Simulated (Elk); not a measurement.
**HoAu: Fourier components of the all-electron density**

```
Ho Au
1.0
     3.54100    0.00000    0.00000
     0.00000    3.54100    0.00000
     0.00000    0.00000    3.54100
Ho Au
1 1
Direct
  0.50000 0.50000 0.50000
  0.00000 0.00000 0.00000
```

Atoms are numbered in the order listed.

The conventional cell has a = 3.541 Å, b = 3.541 Å, c = 3.541 Å, α = 90.00°, β = 90.00°, γ = 90.00°. Ho (atom 1) has 8 Au at 3.07 Å as nearest neighbours. Au (atom 2) has 8 Ho at 3.07 Å as nearest neighbours.

The cell comes from COD entry 1510177, which wasn't checked; take it as a given geometry.

Where the f shell is localised, expect the real compound to differ from this run without U.

Runs of this kind can end on a higher state of the open shell or of the magnetic order, so this needn't be the ground state of the method.

No spin–orbit coupling, which matters for the heavy atoms here.

The calculation used DFT, PBE, all-electron APW+lo, Dirac cores, scalar-relativistic bands in Elk 11.2.3 with local patches.

Settings: a Γ-centred 8×8×8 k mesh, Fermi–Dirac smearing of 0.0272 eV, R·Kmax = 8 on the mean sphere radius, lmax = 10, spin-polarised from start moments Ho1 up, ending with a cell moment of 3.62 μB; no run of a second program bears this one out, and levels, gaps and moments can depend on Elk's basis and start.

|F| is in electrons for the cell listed above (2 atoms), for atoms at rest (no thermal factor, no anomalous dispersion); h k l refer to that cell's reciprocal vectors, one member of each set of equal d and |F|.

```csv
h k l,count,d (Å),sin θ/λ (1/Å),F modulus (e)
1 0 0,6,3.5410,0.141,12.04
1 -1 0,12,2.5039,0.200,122.89
1 1 1,8,2.0444,0.245,10.56
0 0 2,6,1.7705,0.282,?
1 2 0,24,1.5836,0.316,10.10
1 -2 1,24,1.4456,0.346,102.23
0 2 -2,12,1.2519,0.399,95.66
0 3 0,6,1.1803,0.424,9.54
1 -2 2,24,1.1803,0.424,9.54
3 1 0,24,1.1198,0.447,90.33
1 -3 1,24,1.0677,0.468,9.28
2 -2 -2,8,1.0222,0.489,?
3 -2 0,24,0.9821,0.509,9.03
3 -1 -2,48,0.9464,0.528,82.12
0 4 0,6,0.8853,0.565,78.83
2 -2 -3,24,0.8588,0.582,8.71
4 -1 0,24,0.8588,0.582,8.66
1 1 4,24,0.8346,0.599,75.92
3 0 3,12,0.8346,0.599,75.96
1 3 -3,24,0.8124,0.615,8.48
0 2 4,24,0.7918,0.631,73.33
1 4 -2,48,0.7727,0.647,8.33
3 2 3,24,0.7549,0.662,?
4 2 2,24,0.7228,0.692,68.72
3 0 4,24,0.7082,0.706,7.98
5 0 0,6,0.7082,0.706,8.06
1 3 4,48,0.6944,0.720,66.78
5 0 -1,24,0.6944,0.720,66.76
3 -3 3,8,0.6815,0.734,8.01
5 1 -1,24,0.6815,0.734,7.91
```

(1) Fill in the row 0 0 2.

(2) Fill in the row 2 -2 -2.

(3) Fill in the row 3 2 3.

(4) What is F(000)?

## Answers

(1) |F| = 110.73 e.

(2) |F| = 85.86 e.

(3) |F| = 70.85 e.

(4) The number of electrons in the cell, 146.

Cost: the Elk run behind this (2 atoms in its input) took 5 min (wall time) on one thread of Arm Neoverse V1. The command was `OMP_NUM_THREADS=1 elk`. The host was shared with other jobs, which can slow a run.
